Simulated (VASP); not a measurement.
# TiNi (Pm-3m) in VASP: relaxation of cell and atoms with LDA

Aim: the relaxation of cell and atoms of TiNi with LDA.

Program: VASP 6.6.1. These are calculated values, not measurements. Logs are shortened: lines on timing, memory, paths and dates and some standing lists are left out, and cuts for length are marked.

## 1. Starting point

Symmetry: Pm-3m, No. 221, cubic system. Conventional cell: a = 2.988 Å, b = 2.988 Å, c = 2.988 Å, α = 90.00°, β = 90.00°, γ = 90.00°. Around Ni (site symmetry m-3m) lie 8 Ti at 2.59 Å. Ti (site symmetry m-3m) is surrounded by 8 Ni at 2.59 Å.

The cell comes from a database or a generator and needn't be the stable form of this composition.

## 2. Relaxation of cell and atoms, LDA, collinear spin, ferromagnetic start

Input file INCAR:

```
ALGO     = Fast           # electronic algorithm
EDIFF    = 1E-7           # SCF threshold, eV
EDIFFG   = -0.005         # ionic threshold
ENCUT    = 600            # plane-wave cutoff, eV
IBRION   = 2              # ionic algorithm
ISIF     = 3              # what is computed and relaxed
ISMEAR   = -1             # smearing method
ISPIN    = 2              # spin polarisation
LASPH    = T              # aspherical terms in the spheres
LCHARG   = F              # write CHGCAR
LMAXMIX  = 4              # l up to which the mixer works
LORBIT   = 11             # projections on sites
LREAL    = F              # projectors in reciprocal space
LWAVE    = F              # write WAVECAR
MAGMOM   = 1 1            # initial moments
NELM     = 100            # most SCF steps
NSW      = 40             # ionic steps
PREC     = Accurate       # precision mode
SIGMA    = 0.05           # smearing width, eV
```

Input file KPOINTS:

```
k-points
0
Gamma
  8 8 8
```

Input file POSCAR:

```
TiNi
1.0
    2.9880661300      0.0000000000      0.0000000000
    0.0000000000      2.9880661300      0.0000000000
    0.0000000000      0.0000000000      2.9880661300
Ni Ti
1 1
Direct
    0.0000000000      0.0000000000      0.0000000000
    0.5000000000      0.5000000000      0.5000000000
```

Potentials or basis: VASP PAW LDA potentials, release 64 (Ni, Ti_sv).

The run is started by

```bash
$ cat potpaw_LDA.64/Ni/POTCAR potpaw_LDA.64/Ti_sv/POTCAR > POTCAR
$ mpirun -np 1 vasp_std > vasp.out
```

OUTCAR:

```text
EDIFF = 1E-7
   EDIFFG = -0.005
   ENCUT = 600
   IBRION = 2
   ISIF = 3
   ISMEAR = -1
   ISPIN = 2
   LASPH = T
   LORBIT = 11
   LREAL = F
   NELM = 100
   NSW = 40
   PREC = Accurate

 ion  position               nearest neighbor table
   1  0.000  0.000  0.000-   2 2.59   2 2.59   2 2.59   2 2.59   2 2.59   2 2.59   2 2.59   2 2.59

   2  0.500  0.500  0.500-   1 2.59   1 2.59   1 2.59   1 2.59   1 2.59   1 2.59   1 2.59   1 2.59

  LATTYP: Found a simple cubic cell.
 ALAT       =     2.9880661300

  Lattice vectors:

 A1 = (   2.9880661300,   0.0000000000,   0.0000000000)
 A2 = (   0.0000000000,   2.9880661300,   0.0000000000)
 A3 = (   0.0000000000,   0.0000000000,   2.9880661300)

Analysis of symmetry for initial positions (statically):
=====================================================================
 Subroutine PRICEL returns:
 Original cell was already a primitive cell.

 Routine SETGRP: Setting up the symmetry group for a
 simple cubic supercell.

 Subroutine GETGRP returns: Found 48 space group operations
 (whereof 48 operations were pure point group operations)
 out of a pool of 48 trial point group operations.

The static configuration has the point symmetry O_h .

Analysis of symmetry for dynamics (positions and initial velocities):
=====================================================================
 Subroutine PRICEL returns:
 Original cell was already a primitive cell.

 Routine SETGRP: Setting up the symmetry group for a
 simple cubic supercell.

 Subroutine GETGRP returns: Found 48 space group operations
 (whereof 48 operations were pure point group operations)
 out of a pool of 48 trial point group operations.

The dynamic configuration has the point symmetry O_h .

Analysis of structural, dynamic, and magnetic symmetry:
=====================================================================
 Subroutine PRICEL returns:
 Original cell was already a primitive cell.

 Routine SETGRP: Setting up the symmetry group for a
 simple cubic supercell.

 Subroutine GETGRP returns: Found 48 space group operations
 (whereof 48 operations were pure point group operations)
 out of a pool of 48 trial point group operations.

The overall configuration has the point symmetry O_h .

 Subroutine INISYM returns: Found 48 space group operations
 (whereof 48 operations are pure point group operations),
 and found     1 'primitive' translations

----------------------------------------------------------------------------------------

                                     Primitive cell

  volume of cell :      26.6791

  direct lattice vectors                    reciprocal lattice vectors
     2.988066130  0.000000000  0.000000000     0.334664615  0.000000000  0.000000000
     0.000000000  2.988066130  0.000000000     0.000000000  0.334664615  0.000000000
     0.000000000  0.000000000  2.988066130     0.000000000  0.000000000  0.334664615

  length of vectors
     2.988066130  2.988066130  2.988066130     0.334664615  0.334664615  0.334664615

  position of ions in fractional coordinates (direct lattice)
     0.000000000  0.000000000  0.000000000
     0.500000000  0.500000000  0.500000000

  ion indices of the primitive-cell ions
   primitive index   ion index
                 1           1
                 2           2

----------------------------------------------------------------------------------------

 KPOINTS: k-points

Automatic generation of k-mesh.
 Grid dimensions read from file:
 generate k-points for:    8    8    8

 Generating k-lattice:

  Cartesian coordinates                     Fractional coordinates (reciprocal lattice)
     0.041833077  0.000000000  0.000000000     0.125000000  0.000000000  0.000000000
     0.000000000  0.041833077  0.000000000     0.000000000  0.125000000  0.000000000
     0.000000000  0.000000000  0.041833077     0.000000000  0.000000000  0.125000000

  Length of vectors
[... 38 lines left out ...]
   number of dos      NEDOS =    301   number of ions     NIONS =      2
   total plane-waves  NPLWV =  13824
   dimension x,y,z NGX =    24 NGY =   24 NGZ =   24
   dimension x,y,z NGXF=    48 NGYF=   48 NGZF=   48
   ions per type =               1   1
   NGX,Y,Z   is equivalent  to a cutoff of  13.35, 13.35, 13.35 a.u.
   NGXF,Y,Z  is equivalent  to a cutoff of  26.71, 26.71, 26.71 a.u.
 SYSTEM =  unknown system
   PREC   = accura    normal or accurate (medium, high low for compatibility)
   ISTART =      0    job   : 0-new  1-cont  2-samecut
   ICHARG =      2    charge: 1-file 2-atom 10-const
   ISPIN  =      2    spin polarized calculation?
   LNONCOLLINEAR =      F non collinear calculations
   LSORBIT =      F    spin-orbit coupling
   LASPH  =      T    aspherical Exc in radial PAW
   ENCUT  =  600.0 eV  44.10 Ry    6.64 a.u.   5.97  5.97  5.97*2*pi/ulx,y,z
   NELM   =    100;   NELMIN=  2; NELMDL= -5     # of ELM steps
   EDIFF  = 0.1E-06   stopping-criterion for ELM
   LREAL  =      F    real-space projection
   EDIFFG = -.5E-02   stopping-criterion for IOM
   NSW    =     40    number of steps for IOM
   IBRION =      2    ionic relax: 0-MD 1-quasi-New 2-CG
   NFREE  =      1    steps in history (QN), initial steepest desc. (CG)
   ISIF   =      3    stress and relaxation
   ISYM   =      2    0-nonsym 1-usesym 2-fastsym
   POTIM  = 0.5000    time-step for ionic-motion
   TEBEG  =    0.0;   TEEND  =   0.0 temperature during run
   PSTRESS=    0.0 pullay stress
   NELECT =      22.0000    total number of electrons
   NUPDOWN=      -1.0000    fix difference up-down
   EMIN   =  10.00;   EMAX   =-10.00  energy-range for DOS
   EFERMI =   0.00;   METHOD = LEGACY
   ISMEAR =    -1;   SIGMA  =   0.05  broadening in eV -4-tet -1-fermi 0-gaus
   EFERMI_NEDOS =   21; number of points for ismear=-14 and -15
   IALGO  =     68    algorithm
   IMIX   =      4    mixing-type and parameters
     AMIX     =   0.40;   BMIX     =  1.00
     AMIX_MAG =   1.60;   BMIX_MAG =  1.00
  volume/ion in A,a.u.               =      13.34        90.02
  Fermi-wavevector in a.u.,A,eV,Ry     =   1.535178  2.901067 32.065840  2.356773
  Thomas-Fermi vector in A             =   2.642003
   LORBIT       =     11    0 simple, 1 ext, 2 COOP (PROOUT), +10 PAW based schemes
   GGA     = CA    functional components
   LHFCALC =     F    Hartree Fock is set to
   AEXX    =    0.0000 exact exchange contribution
   IVDW    =     0    specifies the selected vdW correction
   LEPSILON=     F    determine dielectric tensor
   LRPA    =     F    only Hartree local field effects (RPA)
 conjugate gradient relaxation of ions
 spin polarized calculation
 RMM-DIIS sequential band-by-band and
  energy-cutoff  :      600.00
  volume of cell :       26.68
 maximum number of plane-waves:       912
 NGX is ok and might be reduce to    24
   NGX = 11   NGY = 11   NGZ = 11

--------------------------------------- Ionic step        1  -------------------------------------------

 number of electron      21.9999986 magnetization      -0.0000006

 number of electron      21.9999986 magnetization       0.0000018

 Free energy of the ion-electron system (eV)
  ---------------------------------------------------
  ext. energy  EPLUGINS =         0.00000000
  ---------------------------------------------------
  free energy    TOTEN  =       -15.85707295 eV

  energy without entropy =      -15.83472628  energy(sigma->0) =      -15.84589961

------------------------ aborting loop EDIFF was not reached (unconverged)  ----------------------------

  FORCE on cell =-STRESS in cart. coord.  units (eV):
  Direction    XX          YY          ZZ          XY          YZ          ZX
  --------------------------------------------------------------------------------------
  -------------------------------------------------------------------------------------
  Total       -1.3982584     -1.3982584     -1.3982584     -0.0000000     -0.0000000     -0.0000000
  in kB      -83.9706291    -83.9706291    -83.9706291     -0.0000000     -0.0000000     -0.0000000
  external PRESSURE =     -83.9706291 kB  Pullay stress =       0.0000000 kB
[... 25 lines left out ...]
 number of electron      22.0000019 magnetization       0.0000103

 number of electron      22.0000019 magnetization      -0.0000084

 E-fermi :  10.6771     XC(G=0): -13.3904

 val. band max:       10.6705343404   @ k =   0.3750   0.1250   0.1250
 cond. band min:      10.7239908277   @ k =   0.3750   0.0000   0.0000
 fundamental gap:      0.0534564873
 Fermi energy:        10.6771187930

 spin component 1

 k-point     1 :       0.0000    0.0000    0.0000
  band No.  band energies     occupation
      1     -45.5709      1.00000
      2     -22.0071      1.00000
      3     -22.0071      1.00000
      4     -22.0071      1.00000
      5       2.5329      1.00000
      6       6.2436      1.00000
[... 895 lines left out ...]
      5       6.0566      1.00000
      6       6.6359      1.00000
[... 8 lines left out ...]
     15      14.1859      0.00000
     16      15.0252      0.00000

 [... further k-points ...]

------------------------ aborting loop EDIFF was not reached (unconverged)  ----------------------------

  FORCE on cell =-STRESS in cart. coord.  units (eV):
  Direction    XX          YY          ZZ          XY          YZ          ZX
  --------------------------------------------------------------------------------------
  -------------------------------------------------------------------------------------
  Total        1.6916868      1.6916868      1.6916868     -0.0000000     -0.0000000      0.0000000
  in kB      112.6059986    112.6059986    112.6059986     -0.0000000     -0.0000000      0.0000000
  external PRESSURE =     112.6059986 kB  Pullay stress =       0.0000000 kB
[... 139 lines left out ...]
 number of electron      21.9999994 magnetization      -0.0000003

 number of electron      21.9999994 magnetization       0.0000001

 Free energy of the ion-electron system (eV)
  ---------------------------------------------------
  ext. energy  EPLUGINS =         0.00000000
  ---------------------------------------------------
  free energy    TOTEN  =       -15.89236923 eV

  energy without entropy =      -15.86966374  energy(sigma->0) =      -15.88101648

 E-fermi :   9.9384     XC(G=0): -13.0949

 val. band max:        9.9270179827   @ k =   0.2500   0.0000   0.0000
 cond. band min:       9.9419682703   @ k =   0.3750   0.0000   0.0000
 fundamental gap:      0.0149502875
 Fermi energy:         9.9384475633

 spin component 1

 k-point     1 :       0.0000    0.0000    0.0000
  band No.  band energies     occupation
      1     -46.4033      1.00000
      2     -22.8614      1.00000
      3     -22.8614      1.00000
      4     -22.8614      1.00000
      5       2.0311      1.00000
      6       5.8267      1.00000
[... 936 lines left out ...]
  FREE ENERGIE OF THE ION-ELECTRON SYSTEM (eV)
  ---------------------------------------------------
  free  energy   TOTEN  =       -15.8923692257 eV

  energy  without entropy=      -15.8696637423  energy(sigma->0) =      -15.88101648

 reached required accuracy - stopping structural energy minimisation

 total charge

# of ion       s       p       d       tot
------------------------------------------
    1        0.612   0.511   8.354   9.477
    2        2.254   6.182   1.914  10.351
--------------------------------------------------
tot          2.866   6.694  10.268  19.828

 magnetization (x)

# of ion       s       p       d       tot
------------------------------------------
    1       -0.000  -0.000  -0.000  -0.000
    2        0.000  -0.000   0.000   0.000
--------------------------------------------------
tot          0.000  -0.000  -0.000   0.000
```

It took 3.9 min on 1 thread of AMD EPYC 9R45 (Zen 5), shared host; peak memory 0.14 GiB.

What came out:

```yaml
Free_energy: -15.8924 eV
Relaxed_volume: 12.69 Å³/atom
Relaxed_cell: a = 2.939 Å, b = 2.939 Å, c = 2.939 Å, α = 90.00°, β = 90.00°, γ = 90.00°
Space_group_after_relaxing_to_0.05_Å: Pm-3m (No. 221)
Energy_gained_by_relaxing: 17.6 meV/atom
Ionic_steps: 6
Pressure_after_relaxing: 0.0 GPa
Band_gap_on_the_k_mesh: none (metal or under the smearing width)
Net_moment: 0.00 μB per cell
Valence_electrons_inside_the_program's_atomic_spheres: Ni 9.48; Ti 10.35
```

The path:
```
step  energy change (eV)  largest force (eV/Å)  pressure (GPa)  volume (Å³)
   1              0.0000                0.0000           -8.40        26.68
   2              0.0090                0.0000           11.26        24.07
   3             -0.0353                0.0000           -0.14        25.40
   4             -0.0353                0.0000            0.09        25.38
   5             -0.0353                0.0000           -0.09        25.40
   6             -0.0353                0.0000           -0.03        25.39
```

Final structure:
```yaml
crystal:
  lattice:
    - [2.93912, 0.00000, 0.00000]
    - [0.00000, 2.93912, 0.00000]
    - [0.00000, 0.00000, 2.93912]
  atoms:
    - { symbol: Ni, position: [0.00000, 0.00000, 0.00000] }
    - { symbol: Ti, position: [0.50000, 0.50000, 0.50000] }
```

Levels at points of the mesh, in eV from the Fermi level:
Spin up:
```
           k point  band 7  band 8  band 9  band 10  band 11  band 12  band 13  band 14  band 15  band 16
(0.00, 0.00, 0.00)   -4.11   -2.08   -2.08    -2.08     0.51     0.51     2.82     2.82     2.82     9.11
(0.50, 0.00, 0.00)   -2.90   -2.18   -2.18    -1.74    -0.78    -0.53     0.70     0.70     2.41     4.12
(0.50, 0.50, 0.00)   -2.90   -2.90   -1.31    -0.72     0.70     0.70     1.02     2.50     2.50     3.29
(0.50, 0.50, 0.50)   -2.91   -2.23   -2.23    -2.23    -1.28    -1.28     3.37     3.37     6.58     8.55
```
Spin down:
```
           k point  band 7  band 8  band 9  band 10  band 11  band 12  band 13  band 14  band 15  band 16
(0.00, 0.00, 0.00)   -4.11   -2.08   -2.08    -2.08     0.51     0.51     2.82     2.82     2.82     9.11
(0.50, 0.00, 0.00)   -2.90   -2.18   -2.18    -1.74    -0.78    -0.53     0.70     0.70     2.41     4.12
(0.50, 0.50, 0.00)   -2.90   -2.90   -1.31    -0.72     0.70     0.70     1.02     2.50     2.50     3.29
(0.50, 0.50, 0.50)   -2.91   -2.23   -2.23    -2.23    -1.28    -1.28     3.37     3.37     6.58     8.55
```

## 3. For comparison

An earlier run on the cell as given: functional PBE; potentials or basis VASP PAW PBE potentials, release 64 (Ni, Ti_sv); cutoff 520 eV; k mesh 9 × 9 × 9; occupations fermi-dirac, width 0.05 eV; collinear spin, ferromagnetic start; starting moments [1.0, 1.0] μB.

- Pressure: 3.6 GPa
- Band gap on the k mesh: none (metal or under the smearing width)
- Net moment: 0.00 μB per cell
- Valence electrons inside the program's atomic spheres: Ni 9.38; Ti 10.27
